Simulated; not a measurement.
# GaSe: dielectric response

Aim: the dielectric constants and Born charges of the published phase of GaSe (P6_3/mmc).

Program: an electronic-structure code. Linear response, PAW datasets, plane waves. (Simulation; spin polarisation is off.)

### Step 1. The system as given

The cell was relaxed beforehand with r2SCAN+rVV10.

The symmetry is P6_3/mmc (No. 194, hexagonal); conventional cell a = 3.754 Å, c = 16.114 Å, 24.58 Å³ an atom. Near Ga stand 1 Ga at 2.43 Å and 3 Se at 2.46 Å; near Se stand 3 Ga at 2.46 Å.

As a file:

```cif
data_structure
_symmetry_space_group_name_H-M 'P6_3/mmc'
_symmetry_Int_Tables_number 194
_cell_length_a 3.7539
_cell_length_b 3.7539
_cell_length_c 16.1141
_cell_angle_alpha 90.000
_cell_angle_beta 90.000
_cell_angle_gamma 120.000
_cell_volume 196.65
loop_
_atom_site_label
_atom_site_type_symbol
_atom_site_symmetry_multiplicity
_atom_site_Wyckoff_symbol
_atom_site_fract_x
_atom_site_fract_y
_atom_site_fract_z
_atom_site_occupancy
Ga1 Ga 4 f 0.33333 0.66667 0.17454 1
Se1 Se 4 f 0.33333 0.66667 0.60268 1
```

### Step 2. Dielectric tensor and Born charges, r2SCAN

input.yaml reads:

```yaml
crystal:
  lattice:
    - [3.7538614106, 0.0, 0.0]
    - [-1.8769307053, 3.2509393439, 0.0]
    - [0.0, 0.0, 16.1141386653]
  atoms:
    - { symbol: Ga, position: [0.3333333333, 0.6666666667, 0.1745426792] }
    - { symbol: Ga, position: [0.6666666667, 0.3333333333, 0.6745426792] }
    - { symbol: Ga, position: [0.3333333333, 0.6666666667, 0.3254573208] }
    - { symbol: Ga, position: [0.6666666667, 0.3333333333, 0.8254573208] }
    - { symbol: Se, position: [0.3333333333, 0.6666666667, 0.6026786836] }
    - { symbol: Se, position: [0.6666666667, 0.3333333333, 0.1026786836] }
    - { symbol: Se, position: [0.3333333333, 0.6666666667, 0.8973213164] }
    - { symbol: Se, position: [0.6666666667, 0.3333333333, 0.3973213164] }
kpoints:
  mp_grid: { grid: [6, 6, 2] }
hamiltonian:
  xc: r2scan
scf:
  occupations: { method: fixed }
dielectric: {}
```

Run with:

```console
$ dft run input.yaml --threads 8 --pin off --max-ram 20275MiB --backend cpu --events-out ev --progress --plain --runs-dir out
```

The program printed:

```text
Warning: RAYON_NUM_THREADS=8 ignored (pool sized by the plan → 8); use --threads N
Engine: dft, x86_64-unknown-linux-gnu
Pseudopotentials: kind: paw
Pseudopotential: Ga, paw, valence charge 13, recommended cutoff 500 eV (meta_gga), Ga.paw
Pseudopotential: Se, paw, valence charge 16, recommended cutoff 500 eV (meta_gga), Se.paw
Functional definition: r2SCAN
  parameter k0 = 0.174
  parameter k1 = 0.065
  parameter a1 = 4.9479
  exchange = r2scan_x(k0 = k0, k1 = k1, a1 = a1)
  correlation = r2scan_c
Crystal: 8 atoms, lattice volume = 196.650 Å³
Basis set: ecut = 500 eV, 4967 PW (Γ), exchange–correlation on 120×120×480 points (64 copies of the dense FFT grid, shifted against one another)
Bands: 70, of which v1, the nominal top of the filled ones, is band 58 counted from 1 (57 counted from 0)
Symmetry: 24 space group operations
k-points: 26 of 72 (irreducible under 2 space group operations, time reversal used)
Non-local potential: Ga, projectors of the file, l = 0: 2, l = 1: 2, l = 2: 3, l = 3: 1
Non-local potential: Se, projectors of the file, l = 0: 2, l = 1: 2, l = 2: 3, l = 3: 1
PAW form: soft (Blöchl's): semilocal exchange-correlation on the pseudo side does not see the compensation charge
PAW frozen core: Ga, regenerated for the run's functional (the file was generated under x = pbe(κ = 0.804, μ = 0.2195149727645171), c = pbe(β = 0.06672455060314922))
PAW frozen core: Se, regenerated for the run's functional (the file was generated under x = pbe(κ = 0.804, μ = 0.2195149727645171), c = pbe(β = 0.06672455060314922))
PAW one-centre angular grid: Ga, 590 points (default); XC on 160 Gauss nodes
PAW one-centre angular grid: Se, 590 points (default); XC on 160 Gauss nodes
Initial density: superposition of atomic densities (neutral atoms: chi_scale 0, normalization atom), corrected by the library's trained network
Initial wavefunctions: pseudopotential atomic-orbital guess
Functional: x = r2scan, c = r2scan; τ floored in thin density (d = 2e-4 eV/Å³)
SCF iter   1: F=—  HF=-37079.041222 eV  |F-HF|=—  |Δ(HF+E_count)|=         —  Δρ=7.95e-3  dr2=6.11e-2  dr2_τ=1.98e-2  ethr=1.77e-3  ⟨swp⟩=5.0  Hψ=5635  notcnv=0  defer=252
preconditioner: auto → Resta (q_TF=auto, 2.499 Å⁻¹)  ε∞=3.2  [insulator: Δε(μ)=1.449 eV  Ē_g=15.492 eV  n_scr=66 (ndim 8)  ℏωp=23.1 eV  f_vac=0.110  ε∞_Penn≈3.2]
SCF iter   2: F=—  HF=-37079.081303 eV  |F-HF|=—  |Δ(HF+E_count)|=   4.01e-2  Δρ=2.35e-3  dr2=1.09e-2  dr2_τ=2.13e-4  ethr=5.27e-5  ⟨swp⟩=2.8  Hψ=3187  notcnv=0  defer=257
SCF iter   3: F=—  HF=-37079.080901 eV  |F-HF|=—  |Δ(HF+E_count)|=   4.02e-4  Δρ=1.73e-3  dr2=3.02e-3  dr2_τ=3.74e-5  ethr=9.42e-6  ⟨swp⟩=2.2  Hψ=2672  notcnv=0  defer=260
SCF iter   4: F=—  HF=-37079.081043 eV  |F-HF|=—  |Δ(HF+E_count)|=   1.42e-4  Δρ=3.34e-4  dr2=1.75e-4  dr2_τ=7.20e-6  ethr=2.60e-6  ⟨swp⟩=3.0  Hψ=2663  notcnv=0  defer=260
SCF iter   5: F=—  HF=-37079.081080 eV  |F-HF|=—  |Δ(HF+E_count)|=   3.76e-5  Δρ=1.02e-4  dr2=1.48e-5  dr2_τ=3.91e-7  ethr=1.51e-7  ⟨swp⟩=2.0  Hψ=3120  notcnv=0  defer=197
SCF iter   6: F=—  HF=-37079.081091 eV  |F-HF|=—  |Δ(HF+E_count)|=   1.07e-5  Δρ=3.07e-5  dr2=2.06e-6  dr2_τ=3.29e-8  ethr=1.27e-8  ⟨swp⟩=2.0  Hψ=3080  notcnv=0  defer=197
SCF iter   7: F=—  HF=-37079.081113 eV  |F-HF|=—  |Δ(HF+E_count)|=   2.21e-5  Δρ=5.72e-6  dr2=9.12e-8  dr2_τ=9.20e-10  ethr=1.78e-9  ⟨swp⟩=2.9  Hψ=3091  notcnv=0  defer=197
SCF iter   8: F=—  HF=-37079.081113 eV  |F-HF|=—  |Δ(HF+E_count)|=   6.97e-8  Δρ=1.41e-6  dr2=5.16e-9  dr2_τ=4.04e-11  ethr=7.86e-11  ⟨swp⟩=2.0  Hψ=2599  notcnv=0  defer=197
SCF iter   9: F=—  HF=-37079.081113 eV  |F-HF|=—  |Δ(HF+E_count)|=   3.57e-9  Δρ=2.48e-7  dr2=1.52e-10  dr2_τ=4.32e-12  ethr=4.45e-12  ⟨swp⟩=2.0  Hψ=2091  notcnv=0  defer=197
SCF iter  10: F=-37079.081113 eV  HF=-37079.081113 eV  |F-HF|=4.37e-11  |Δ(HF+E_count)|=  9.46e-11  Δρ=1.57e-7  dr2=5.75e-11  dr2_τ=7.50e-13  ethr=1.00e-12  ⟨swp⟩=8.7  Hψ=6690  notcnv=0
SCF 1 converged in 10 iterations: F = -37079.081113 eV  dr2 = 5.75e-11
DFPT response loops at Γ: preconditioner auto → Resta (q_TF=auto, 2.499 Å⁻¹)  ε∞=6.3 (no band partly filled); β = 1.00, the filter's whole step (`scf.mixing.beta` (0.50) is not read by the response loops at its default; to damp them type it under 1.00, their step now; it binds the ground state too); Broyden in place of MSR1
── the response to a field inside a basis, on 14×14×4 k-points: an SCF that follows is theirs, and a resumed run solves both again ──
Bands: 59, of which v1, the nominal top of the filled ones, is band 58 counted from 1 (57 counted from 0)
k-points: 112 of 784 (irreducible under 8 space group operations)
Initial density: handed on by an earlier stage of this run
Initial wavefunctions: pseudopotential atomic-orbital guess (no wavefunctions were taken with the density)
Eigensolver: Dense (112 Hₖ)
SCF iter   1: F=—  HF=-37078.629966 eV  |F-HF|=—  |Δ(HF+E_count)|=         —  Δρ=5.50e-4  dr2=3.41e-4  dr2_τ=3.97e-5  ethr=1.00e-1
preconditioner: auto → Resta (q_TF=auto, 2.499 Å⁻¹)  ε∞=4.0  [insulator: Δε(μ)=1.638 eV  Ē_g=13.257 eV  n_scr=66 (ndim 8)  ℏωp=23.1 eV  f_vac=0.111  ε∞_Penn≈4.0]
SCF iter   2: F=—  HF=-37078.630101 eV  |F-HF|=—  |Δ(HF+E_count)|=   1.35e-4  Δρ=3.23e-4  dr2=1.05e-4  dr2_τ=6.23e-6  ethr=2.94e-7
SCF iter   3: F=—  HF=-37078.630177 eV  |F-HF|=—  |Δ(HF+E_count)|=   7.60e-5  Δρ=1.71e-4  dr2=3.59e-5  dr2_τ=1.58e-6  ethr=9.08e-8
SCF iter   4: F=—  HF=-37078.630211 eV  |F-HF|=—  |Δ(HF+E_count)|=   3.39e-5  Δρ=2.07e-5  dr2=9.34e-7  dr2_τ=2.39e-8  ethr=3.09e-8
SCF iter   5: F=—  HF=-37078.630211 eV  |F-HF|=—  |Δ(HF+E_count)|=   3.63e-7  Δρ=6.67e-6  dr2=1.29e-7  dr2_τ=2.61e-9  ethr=8.05e-10
SCF iter   6: F=-37078.630211 eV  HF=-37078.630211 eV  |F-HF|=1.08e-9  |Δ(HF+E_count)|=   4.23e-8  Δρ=2.69e-6  dr2=1.81e-8  dr2_τ=4.50e-10  ethr=1.11e-10
SCF 1 converged in 6 iterations: F = -37078.630211 eV  dr2 = 1.81e-8
DFPT response loops at Γ: preconditioner auto → Resta (q_TF=auto, 2.499 Å⁻¹)  ε∞=6.0 (no band partly filled); β = 1.00, the filter's whole step (`scf.mixing.beta` (0.50) is not read by the response loops at its default; to damp them type it under 1.00, their step now; it binds the ground state too); Broyden in place of MSR1
Step cancelled. What follows is not a result of the run: it is the report of the run's own solve, on kpoints, which converged after 10 SCF iterations.
Free energy (F): -37079.081113 eV
Harris-Foulkes:  -37079.081113 eV  (|F-HF|=4.37e-11)
Internal energy: -37079.081113 eV  (E = F + TS)
E sigma→0 (E₀):  -37079.081113 eV
Fermi energy:    7.044870 eV
--- Per-component energies (eV) ---
  E_band       = -1955.355631
  E_kinetic    = 935.288809
  E_local      = -19033.395177  (includes V_loc(G=0)·N_el)
  E_nonlocal   = -673.936909
  E_hartree    = 9157.468518
  E_xc         = -642.491749
  E_vxc        = -660.724080  (∫ρ·V_xc dr)
  E_paw        = -15714.753145  (= ΣΔE_a)
  E_vpaw       = -870.868055  (= ΣTr[D̂ρ^β])
  E_aug_tail   = -0.000993  (compensation charges beyond the density's cutoff)
  E_vtau       = 33.343280  (kinetic-family band-sum trace: ∫τ·v_τ [+ j·A + Jᵃ·Aᵃ] dr)
  E_ewald      = -11097.589108
  E_core_change = -9.671360  (= ΣΔE_core)
  E_smearing   = -0.000000  (= −TS)
  E_closure    = 0.000000  (closes the sum)
  Σ components = -37079.081113   (vs F -37079.081113, Δ=0.00e0)
--- Band table (eV; the first three rows and the last of 26) ---
  k-point 0: bands = ["-41.4699", "-41.4699", "-41.4699", "-41.4699", "-41.4698", "-41.4698", "-41.4698", "-41.4698", "-41.4284", "-41.4284", "-41.4284", "-41.4284", "-41.4283", "-41.4283", "-41.4283", "-41.4283", "-41.4125", "-41.4125", "-41.4124", "-41.4124", "-8.5928", "-8.5916", "-8.4585", "-8.4585", "-8.4584", "-8.4584", "-8.3926", "-8.3926", "-8.3925", "-8.3925", "-8.3851", "-8.3851", "-8.3851", "-8.3851", "-8.2626", "-8.2477", "-8.2200", "-8.2200", "-8.2199", "-8.2199", "-7.7572", "-7.5863", "-7.4905", "-7.3125", "-0.2258", "0.1535", "2.2993", "3.3720", "5.5282", "5.5384", "5.5384", "5.6433", "5.6433", "5.6718", "5.6718", "5.7826", "5.7826", "7.0449", "8.5401", "9.3670", "9.7263", "9.8521", "11.3236", "11.3236", "11.3989", "11.3989", "12.8064", "12.8064", "12.9713", "12.9713"]
  k-point 1: bands = ["-41.4699", "-41.4699", "-41.4699", "-41.4699", "-41.4698", "-41.4698", "-41.4698", "-41.4698", "-41.4284", "-41.4284", "-41.4284", "-41.4284", "-41.4283", "-41.4283", "-41.4283", "-41.4283", "-41.4125", "-41.4125", "-41.4124", "-41.4124", "-8.5922", "-8.5922", "-8.4584", "-8.4584", "-8.4584", "-8.4584", "-8.3926", "-8.3926", "-8.3926", "-8.3926", "-8.3851", "-8.3851", "-8.3851", "-8.3851", "-8.2555", "-8.2555", "-8.2199", "-8.2199", "-8.2199", "-8.2199", "-7.6963", "-7.6963", "-7.3767", "-7.3767", "-0.0574", "-0.0574", "2.7898", "2.7898", "5.5721", "5.5721", "5.5721", "5.5721", "5.7459", "5.7459", "5.7459", "5.7459", "6.2619", "6.2619", "9.0573", "9.0573", "9.7790", "9.7790", "11.3595", "11.3595", "11.3595", "11.3595", "12.8898", "12.8898", "12.8898", "12.8898"]
  k-point 2: bands = ["-41.4698", "-41.4698", "-41.4698", "-41.4698", "-41.4696", "-41.4696", "-41.4696", "-41.4696", "-41.4285", "-41.4285", "-41.4284", "-41.4284", "-41.4284", "-41.4284", "-41.4283", "-41.4283", "-41.4124", "-41.4124", "-41.4123", "-41.4123", "-8.6078", "-8.6036", "-8.5255", "-8.5203", "-8.4920", "-8.4816", "-8.4548", "-8.4547", "-8.3903", "-8.3903", "-8.3807", "-8.3806", "-8.3778", "-8.3778", "-8.2658", "-8.2625", "-8.2220", "-8.2219", "-8.1600", "-8.1598", "-7.4126", "-7.2571", "-7.1925", "-7.0229", "-0.0418", "0.2287", "2.4181", "2.8477", "3.8413", "4.0525", "4.0941", "4.7632", "5.0903", "5.2213", "5.2705", "5.4140", "5.8977", "6.7540", "9.7750", "9.8830", "10.0648", "10.1890", "11.4790", "11.6924", "11.7886", "11.8098", "12.1533", "12.5840", "13.6400", "13.7466"]
  k-point 25: bands = ["-41.4697", "-41.4697", "-41.4697", "-41.4697", "-41.4691", "-41.4691", "-41.4691", "-41.4691", "-41.4286", "-41.4286", "-41.4286", "-41.4286", "-41.4285", "-41.4285", "-41.4284", "-41.4284", "-41.4120", "-41.4120", "-41.4120", "-41.4120", "-8.6947", "-8.6947", "-8.6149", "-8.6149", "-8.5462", "-8.5462", "-8.4591", "-8.4591", "-8.3975", "-8.3975", "-8.3569", "-8.3569", "-8.3505", "-8.3505", "-8.2674", "-8.2674", "-8.2338", "-8.2338", "-8.0997", "-8.0997", "-6.1753", "-6.1753", "-6.0265", "-6.0265", "-0.4949", "-0.4949", "0.5808", "0.5808", "2.8474", "2.8474", "3.3971", "3.3971", "3.5677", "3.5677", "4.6185", "4.6185", "5.1386", "5.1386", "9.4975", "9.4975", "9.8373", "9.8373", "11.1662", "11.1662", "12.1080", "12.1080", "12.3660", "12.3660", "13.8018", "13.8018"]
End of that report.
Error: SIGTERM received: cancelled by the caller after 95 completed visits to k-points in the stopped stage of the field's basis
```

Run time: 2.3 min. Hardware: 8 threads of Intel Xeon Platinum 8375C at 2.90GHz (Ice Lake), shared host.

The run was cut off at its time limit, and its values are not used.

[end of part 1 of 2]
